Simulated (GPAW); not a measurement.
## SnSe2: relaxation of cell and atoms with BLYP+D3(BJ)

The system is SnSe2.

```
CELL_PARAMETERS angstrom
3.81100 0.00000 0.00000
-1.90550 3.30042 0.00000
0.00000 0.00000 6.13600
ATOMIC_POSITIONS crystal
Sn 0.00000 0.00000 0.00000
Se 0.66667 0.33333 0.75100
Se 0.33333 0.66667 0.24900
```

```
Program             : GPAW 26.7.0
Task                : relaxation of cell and atoms
Functional          : BLYP
Dispersion          : D3(BJ)
Potentials or basis : PAW data sets generated in the run's folder for this functional
Cutoff              : 600 eV
Basis               : pw
k mesh              : 6 × 6 × 3
Occupations         : fermi-dirac, width 0.05 eV
Spin                : no spin polarisation
Eigensolver         : davidson
Maxiter             : 150
Optimizer           : LBFGS
Fmax                : 0.02 eV/Å
Max steps           : 60
```

```
Relaxed volume                         : 25.55 Å³/atom
Relaxed cell                           : a = 3.881 Å, b = 3.881 Å, c = 5.876 Å, α = 90.00°, β = 90.00°, γ = 120.00°
Space group after relaxing (to 0.05 Å) : P-3m1 (No. 164)
Energy gained by relaxing              : 39.5 meV/atom
Ionic steps                            : 13
Pressure after relaxing                : 0.0 GPa
Largest force after relaxing           : 0.004 eV/Å
Band gap on the k mesh                 : 0.38 eV, indirect (least direct gap 0.45 eV)
Dispersion energy per atom             : -0.833 eV
```

Forces on the atoms (eV/Å):
```
Sn   0.000  0.000  0.000
Se   0.000  0.000 -0.004
Se   0.000  0.000  0.004
```

Stress tensor (GPa, compression positive):
```
 0.07  0.00  0.00
 0.00  0.07  0.00
 0.00  0.00 -0.01
```

The path:
```
step  energy change (eV)  largest force (eV/Å)  pressure (GPa)  volume (Å³)
   1              0.0000                1.0207            4.08        77.18
   2             -0.0416                0.7625            2.80        77.90
   3             -0.0923                0.1325           -0.19        79.79
   4             -0.0937                0.0733           -0.45        79.91
   5             -0.0960                0.0020           -0.74        79.91
   6             -0.1011                0.0923           -1.05        79.57
   7             -0.1090                0.1754           -1.13        78.54
   8             -0.1148                0.1669           -0.69        77.22
   9             -0.1173                0.0856           -0.16        76.53
  10             -0.1181                0.0199            0.10        76.44
  11             -0.1182                0.0095            0.11        76.50
  12             -0.1183                0.0023            0.09        76.56
  13             -0.1184                0.0044            0.05        76.65
```

Final structure:
```
Sn Se
1.0
     3.88089    0.00000    0.00000
    -1.94045    3.36095    0.00000
     0.00000    0.00000    5.87650
Sn Se
1 2
Direct
  0.00000 0.00000 0.00000
  0.66667 0.33333 0.72943
  0.33333 0.66667 0.27057
```

Levels at points of the mesh, in eV from the valence-band top:
```tsv
k point	band 10	band 11	band 12	band 13	band 14	band 15	band 16	band 17
(0.00, 0.00, 0.00)	-0.84	-0.72	-0.72	-0.04	0.40	2.90	4.35	4.35
(0.50, 0.50, 0.00)	-3.26	-2.75	-1.78	-0.40	1.10	3.47	4.69	5.12
```

It took 3.4 min on 1 thread of Arm Neoverse V1, on a shared host, peak memory 0.27 GiB.

Caveat: the real-space grid changes only in steps as the cell moves; spin-orbit coupling is left out, which moves the levels of the heavy elements; an odd mesh through Γ misses points on the zone boundary, where band edges often lie.
